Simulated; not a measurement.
TaS2 under changes of volume

One of the cells (20.191 Å³/atom); the others are scaled copies at fixed shape and fractional positions:

```
Ta S
1.0
     3.33852    0.00000    0.00000
    -1.66926    2.89124    0.00000
     0.00000    0.00000   12.55107
Ta S
2 4
Direct
  0.00000 0.00000 0.75000
  0.00000 0.00000 0.25000
  0.33333 0.66667 0.37347
  0.66667 0.33333 0.87347
  0.66667 0.33333 0.62653
  0.33333 0.66667 0.12653
```

The cell is a database's computed one.

```yaml
Program: an electronic-structure code
Functional: PBE
Potentials_or_basis: PseudoDojo standard (PBE files)
Cutoff: 789 eV
Density_cutoff: 3157 eV
k_mesh: 9 × 9 × 3
Occupations: fermi-dirac, width 0.05 eV
Spin: no spin polarisation
```

```tsv
volume (Å³/atom)	energy over the lowest point (meV/atom)	pressure (GPa)	largest force (eV/Å)
18.980	43.00	10.4	1.220
19.384	?	?	?
19.788	7.08	4.1	0.509
20.191	0.30	1.4	0.192
20.595	0.00	-1.1	0.103
20.999	5.55	-3.3	0.376
21.403	16.37	-5.2	0.629
```

Question: What does the run at 19.384 Å³/atom give?

Answer: Energy over the lowest point 21.05 meV/atom; pressure 7.1 GPa; largest force 0.851 eV/Å.

Worked out: A Birch-Murnaghan fit of order 3 (a polynomial in V^(-2/3)) to the other rows has its minimum at 20.41 Å³/atom with B0 = V·E''(V) = 123 GPa and B' = 4.2 at fixed shape and positions, which overstates the stiffness. It gives 21.05 meV/atom at 19.384 Å³/atom, against the run's 21.05, and -dE/dV = 7.1 GPa, against 7.1.

Energies are extrapolated to zero smearing.

Caveats: this functional lacks dispersion, which binds the layers, so the pressure and a relaxed spacing across them are unreliable; forces of over 1 eV/Å show positions far from the minimum, so gaps and moduli don't describe the material at rest (some runs).

Run times: 7 timed runs behind this (PBE single point; inputs of 6 atoms) needed 4.2 to 5 s of wall time each (median 4.4 s), on 2 threads of Intel Xeon Platinum 8581C (Emerald Rapids). Launch command: `dft run input.yaml --threads 2 --pin off --max-ram 5120MiB --backend cpu --events-out ev --progress --plain --runs-dir out`. The hosts were shared, and the program was a development build.
